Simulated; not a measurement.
Theory: DFT PBE, scalar-relativistic, plane waves, PAW. All cells share a 420 eV cutoff and Γ-centred k meshes spaced at most 0.3 Å⁻¹ (0.19 for metals, 2π included).

These are static lattice energies at zero pressure. Only the structures computed here compete, so a lower one can exist. The k mesh leaves about 4 meV/atom of noise in metals. Spin–orbit coupling is left out. No run is spin-polarised.

4 distinct structures were compared, and only named types are asked about.

(1) Which is lower for TlI3, the ReO3 or the BiF3 (D0_3) structure, and by how much?

Answers

(1) The ReO3 structure, by 78 meV/atom. It takes 57.3 Å³/atom against 38.4.

Timing: 6 of the runs behind this (PBE cell relaxation) needed 4.9 s to 2.8 min of wall time each (median 83 s), on 1 to 4 threads of various Arm Neoverse and Intel Xeon processors (where recorded). Some shared hosts; development build.
